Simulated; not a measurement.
**CaFeO$_{2}$**

```xyz
4
Lattice="3.8908 0.0000 0.0000 0.0000 3.8908 0.0000 0.0000 0.0000 3.3543" Properties=species:S:1:pos:R:3 pbc="T T T"
Ca    1.9454    1.9454    1.6772
Fe    0.0000    0.0000    0.0000
O     1.9454    0.0000    0.0000
O     0.0000    1.9454    0.0000
```

Atoms are numbered in the order listed.

Conventional cell: a = 3.891 Å, b = 3.891 Å, c = 3.354 Å, α = 90.00°, β = 90.00°, γ = 90.00°. Ca (atom 1) has 8 O at 2.57 Å as nearest neighbours. Fe (atom 2) has 4 O at 1.95 Å as nearest neighbours. O (atom 3) is surrounded by 2 Fe at 1.95 Å.

The geometry is COD entry 4124115, unchecked; take it as a test cell.

Semilocal functionals without U often leave such compounds metallic or with too small a gap, and the real magnetic order may differ.

The magnetic state is the one reached from the start moments; no search over orders was made, so it needn't be the ground state.

Methods: DFT, PBE, all-electron LAPW, scalar-relativistic; DFT, PBE, PAW with the program's default frozen-core files, scalar-relativistic; DFT, PBE, all-electron PAW with datasets made for the crystal, scalar-relativistic.

For LAPW: a Γ-centred 9×9×10 k mesh, Fermi–Dirac smearing of 0.03 eV, basis error target 1 meV/atom, spin-polarised from start moments Fe2 3 μB. PAW takes a cutoff of 420 eV at this cell. The crystal-made all-electron datasets (AE datasets) take a cutoff of 480 eV at this cell. The runs share mesh, smearing and spin set-up. Values come from LAPW unless marked.

```yaml
Löwdin_charges_with_0.45_e_of_the_cell_spilling_out_of_the_atomic_basis_so_their_sizes_and_signs_hang_on_that_basis: Ca1 1.64, Fe2 0.93, O3 -1.06 e
Volume_per_atom: 12.69 Å³
```

Q: Give the computed value. Moment of the cell.

A: 3.18 μB.

Q: Give the computed value. Contact hyperfine fields (crystal-made datasets).

A: Ca1 -0.9, Fe2 -13.2, O3 7.6 T, core polarisation included, positive along the moment of the spin-up electrons.

Q: Give the computed value. Bader charges (from the PAW run).

A: Ca1 +1.53, Fe2 +1.04, O3 -1.28 e.

Q: Band gap: what does the calculation give?

A: none: bands cross the Fermi level, a metal.

Q: Give the computed value. Stress xx, yy, zz (compression positive).

A: -5.02, -5.02, -6.57 GPa.

Q: Give the computed value. Moments in the spheres.

A: Ca1 -0.02, Fe2 2.92, O3 0.13 μB.

Q: Predict this quantity. Pressure at this cell.

A: -5.54 GPa.

Q: Give the computed value. Density of states at the Fermi level (0.2 eV bin).

A: 1.95 states/eV per cell.

Cost: 3 timed runs behind this (inputs of 4 atoms) needed 44 s to 3.7 min of wall time each, on one thread (processor not recorded). The program was a development build.
